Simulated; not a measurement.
One structure, 4 elements: BP, AlP, GaP, InP

Plane-wave DFT with scalar-relativistic PAW potentials, cutoff 420 eV, Γ-centred meshes chosen by cell and gap, Gaussian smearing with energies taken to zero width. Every cell was relaxed (cell and atoms) in a run of its own, within the symmetry of its start. Functional: PBE.

All members share space group P6_3mc and the same sites; only the element on one set of sites changes (B, Al, Ga, In). Members needn't be the stable form of their composition. Energies over the elements, where given, are against the elements' standard states in the same functional (H₂, N₂, O₂ and halogens uncorrected, Hg as a solid). The first member:

Space group P6_3mc (No. 186). a = 3.200 Å, b = 3.200 Å, c = 5.306 Å, α = 90.00°, β = 90.00°, γ = 120.00°
```csv
atom,site,symmetry,x,y,z
B,2b,3m.,0.6667,0.3333,0.5004
P,2b,3m.,0.6667,0.3333,0.8746
```

| compound | V (Å³/atom) | a (Å) | c (Å) | gap on mesh (eV) | energy over elements (eV/atom) |
| --- | --- | --- | --- | --- | --- |
| BP | 11.76 | 3.200 | 5.306 | 1.08 | -0.418 |
| AlP | 20.88 | 3.888 | 6.381 | 1.96 | -0.629 |
| InP | 26.45 | 4.207 | 6.902 | 0.50 | -0.239 |

Predict the member with Ga.

V (Å³/atom) 20.85, a (Å) 3.881, c (Å) 6.394, gap on mesh (eV) 1.29, energy over elements (eV/atom) -0.424. Interpolating linearly in period between Al and In would give 23.67 Å³/atom (13.5 % too large) and a gap of 1.23 eV, with -0.434 eV/atom over the elements. Over the whole series the volume has no steady trend down the group (least for B); the gap has no steady trend; binding against the elements is strongest for Al. Ga is no larger than Al here (20.85 against 20.88 Å³/atom), as one expects from the filled 3d shell's poor screening.

Run times: 9 timed runs behind this needed 0.82 to 41 s of wall time each (median 10 s), on 1 to 8 threads of various Arm Neoverse and Intel Xeon processors (where recorded). Launch command of the longest: `dft run input.yaml --threads 1 --pin off --max-ram 2560MiB --backend cpu --events-out ev --progress --plain --runs-dir out`. Some hosts were shared with other jobs. The program was a development build.
